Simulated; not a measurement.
## Co, settings compared

The input file (plane waves):

```yaml
crystal:
  lattice:
    - [0.0, 1.793967, 1.793967]
    - [1.793967, 0.0, 1.793967]
    - [1.793967, 1.793967, 0.0]
  atoms:
    - { symbol: Co, position: [0.0, 0.0, 0.0] }
  symmetry: { tolerance: 0.0003 }
kpoints:
  mp_grid: { grid: [8, 8, 8], shift: [0, 0, 0] }
magnetization:
  spin_polarized: false
scf:
  occupations: { method: tetrahedron }
hamiltonian:
  pseudopotentials: { kind: paw }
  xc: r2scan
basis:
  ecutwfc: 500
output:
  forces: true
  stress: true
  eigenvalues: true
relax:
  max_steps: 40
  cell: {}
```

Launch command:

```bash
dft run input.yaml --threads 1 --pin off --max-ram 2560MiB --backend cpu --events-out ev --progress --plain --runs-dir out
```

Origin of the cell: a database entry, scaled a little.

Output of this run (shortened):

```
Warning: relax: with tetrahedron occupations the Hellmann–Feynman forces and the energy need not agree along the walk (scf.occupations.method in the input reference, under Limitations); prefe […]
Warning: output.forces, output.stress, relax.cell or npt_langevin: where a Kohn–Sham band that disperses or a degenerate level is filled in part under the method tetrahedron, the forces or th […]
Pseudopotentials: kind: paw
Pseudopotential: Co, paw, valence charge 17, recommended cutoff 500 eV (meta_gga), Co.paw
Functional definition: r2SCAN
  exchange = r2scan_x(k0 = k0, k1 = k1, a1 = a1)
  correlation = r2scan_c
Crystal: 1 atoms, lattice volume = 11.547 Å³
Basis set: ecut = 500 eV, 283 PW (Γ), exchange–correlation on 80×80×80 points (64 copies of the dense FFT grid, shifted against one another)
Bands: 13, of which v1, the nominal top of the filled ones, is band 9 counted from 1 (8 counted from 0)
Symmetry: 48 space group operations
[… 5 lines left out …]
Initial density: superposition of atomic densities (neutral atoms: chi_scale 0, normalization atom), corrected by the library's trained network
Functional: x = r2scan, c = r2scan; τ floored in thin density (d = 2e-4 eV/Å³)
SCF iter   1: F=—  HF=-5130.824615 eV  Δρ=1.56e-2  dr2=4.90e-3  dr2_τ=2.48e-2
SCF iter   2: F=—  HF=-5130.864925 eV  Δρ=1.05e-2  dr2=2.73e-3  dr2_τ=1.95e-4  defer=4
SCF iter   3: F=—  HF=-5130.872105 eV  Δρ=2.18e-2  dr2=3.08e-2  dr2_τ=1.19e-4  defer=4  recentre
SCF iter   4: F=—  HF=-5130.866978 eV  Δρ=6.83e-3  dr2=2.92e-3  dr2_τ=1.87e-5  defer=4
SCF iter   5: F=—  HF=-5130.866558 eV  Δρ=2.20e-3  dr2=3.59e-4  dr2_τ=1.81e-5  defer=4
SCF iter   6: F=—  HF=-5130.866561 eV  Δρ=2.18e-3  dr2=3.41e-4  dr2_τ=6.04e-6  defer=4
SCF iter   7: F=—  HF=-5130.866517 eV  Δρ=4.94e-4  dr2=1.84e-5  dr2_τ=9.47e-7  defer=4
SCF iter   8: F=—  HF=-5130.866486 eV  Δρ=5.80e-5  dr2=2.99e-7  dr2_τ=1.30e-8  defer=4
SCF iter   9: F=—  HF=-5130.866496 eV  Δρ=4.54e-6  dr2=5.88e-10  dr2_τ=9.55e-10  defer=4
SCF iter  10: F=—  HF=-5130.866496 eV  Δρ=1.27e-6  dr2=6.31e-11  dr2_τ=3.11e-11  defer=4
SCF iter  11: F=-5130.866496 eV  HF=-5130.866496 eV  Δρ=7.46e-8  dr2=2.16e-13  dr2_τ=7.82e-14
relax step   1: F+E_penalty+E_count = -5130.866496 eV  Δ(F+E_penalty+E_count) = +0.000e0 eV  max|allowed force component| = 0.000e0 eV/Å  Δτ_max = 0.0000 Å  P = -30.030 GPa  Ω = 11.547 Å³  (11 SCF iters, accepted)
relax step   2: F+E_penalty+E_count = -5131.016127 eV  Δ(F+E_penalty+E_count) = -1.496e-1 eV  max|allowed force component| = 0.000e0 eV/Å  Δτ_max = 0.0000 Å  P = -13.411 GPa  Ω = 10.495 Å³  e […]
relax step   3: F+E_penalty+E_count = -5131.038199 eV  Δ(F+E_penalty+E_count) = -2.207e-2 eV  max|allowed force component| = 0.000e0 eV/Å  Δτ_max = 0.0000 Å  P = +5.286 GPa  Ω = 9.777 Å³  ene […]
relax step   4: F+E_penalty+E_count = -5131.040729 eV  Δ(F+E_penalty+E_count) = -2.530e-3 eV  max|allowed force component| = 0.000e0 eV/Å  Δτ_max = 0.0000 Å  P = -0.504 GPa  Ω = 9.970 Å³  ene […]
relax step   5: F+E_penalty+E_count = -5131.040782 eV  Δ(F+E_penalty+E_count) = -5.338e-5 eV  max|allowed force component| = 0.000e0 eV/Å  Δτ_max = 0.0000 Å  P = -0.005 GPa  Ω = 9.952 Å³  ene […]
relax step   6: F+E_penalty+E_count = -5131.040151 eV  Δ(F+E_penalty+E_count) = +6.312e-4 eV  max|allowed force component| = 0.000e0 eV/Å  Δτ_max = 0.0000 Å  P = -0.110 GPa  Ω = 9.952 Å³  stress off target by 1.10e-1 GPa […]
relax step   7: F+E_penalty+E_count = -5131.040158 eV  Δ(F+E_penalty+E_count) = -6.943e-6 eV  max|allowed force component| = 0.000e0 eV/Å  Δτ_max = 0.0000 Å  P = +0.001 GPa  Ω = 9.948 Å³  ene […]
relax step   8: F+E_penalty+E_count = -5131.040153 eV  Δ(F+E_penalty+E_count) = +5.023e-6 eV  max|allowed force component| = 0.000e0 eV/Å  Δτ_max = 0.0000 Å  P = +0.000 GPa  Ω = 9.948 Å³  stress off target by 3.26e-4 GPa […]
SCF 8 converged in 4 iterations: F = -5131.040153 eV  dr2 = 8.81e-13
basis re-selected at this cell: Δ(F+E_penalty+E_count) = +5.023e-6 eV, ΔP = -0.000 GPa vs the last step (what re-selecting the basis moved, of the pressure what is left beyond the Pulay corre […]
SCF converged after 4 iterations
Stability not checked: this state was not tested for a lower state beside it, because cold or Methfessel-Paxton smearing, or corrected tetrahedra, fill the levels in a way that the test cannot read (fill_not_monotonic; […]
Free energy (F): -5131.040153 eV
Harris-Foulkes:  -5131.040153 eV  (|F-HF|=1.82e-12)
Internal energy: -5131.037000 eV  (E = F + TS)
E sigma→0 (E₀):  -5131.040153 eV
Entropy (-TS):   -0.003153 eV (-3.153 meV/atom)
Fermi energy:    20.470769 eV
--- Per-component energies (eV) ---
  E_band       = -236.382018
  E_kinetic    = 457.533626
  E_local      = -2709.082409  (includes V_loc(G=0)·N_el)
  E_nonlocal   = 455.040555
  E_hartree    = 1141.920384
  E_xc         = -158.624678
  E_vxc        = -231.384868  (∫ρ·V_xc dr)
  E_paw        = -1523.199041  (= ΣΔE_a)
  E_vpaw       = -507.122286  (= ΣTr[D̂ρ^β])
  E_aug_tail   = 0.000034  (compensation charges beyond the density's cutoff)
  E_vtau       = 14.792611  (kinetic-family band-sum trace: ∫τ·v_τ [+ j·A + Jᵃ·Aᵃ] dr)
  E_ewald      = -2794.330263
  E_core_change = -0.295206  (= ΣΔE_core)
  E_smearing   = -0.003153  (= −TS)
  Σ components = -5131.040153   (vs F -5131.040153, Δ=0.00e0)
--- Forces (eV/Å), atoms counted from 1 ---
  atom   1  Co    -0.000000     0.000000     0.000000
  max |Σ_I F_I| component: 0.0 eV/Å
--- Stress (GPa, compression-positive) ---
        0.000326      -0.000000      -0.000000
       -0.000000       0.000326      -0.000000
       -0.000000      -0.000000       0.000326
  P = ⅓ Tr σ = 0.0003 GPa (0.003 kbar)
--- Relaxed structure (6 steps of the walk, 6 accepted, 2 SCFs on fresh bases) ---
  F+E_penalty+E_count = -5131.040153 eV   max|allowed force component| = 0.000e0 eV/Å   (the final SCF, on the basis selected at the relaxed cell)
  cell:  # Å, volume = 9.9482 Å³
    - [0.0, 1.707018, 1.707018]
    - [1.707018, 0.0, 1.707018]
    - [1.707018, 1.707018, 0.0]
  atoms:
    - { symbol: Co, position: [0.0, 0.0, 0.0] }
```

The same input was run again with these changes:

1. `scf.eigensolver.kind` default → davidson; `basis.ecutwfc` 500 → "22.0 Ry"
2. `hamiltonian.xc` r2scan → lda
3. `scf.mixing.preconditioner` default → kerker_dos
4. `scf.convergence.dr2_threshold` default → -1.0e-06; `scf.max_iter` default → 80

```tsv
run	end	SCF iterations	volume (Å³/atom)	max force component (eV/Å)	moment (μB)	ΔE(σ→0) (meV/atom)
base	converged	69	9.95	0.000	–	0
1	relaxation steps ran out	279	–	–	–	–
2	converged	47	9.60	0.000	–	–
3	converged	68	9.95	0.000	–	0.00
4	input refused	0	–	–	–	–
```

Energies are compared only where functional, datasets, charge and starting cell are the same.

Caveats of the base run: forces and stress under tetrahedra may miss the slope of the energy; no spin polarisation, so a magnetic state may lie lower; the k mesh is coarse if the cell is a metal; the relaxation held the start's symmetry, so the end may be a saddle point.

The base run took 8.9 s of wall time on 1 CPU thread(s) of a shared host, from the program's own first density.
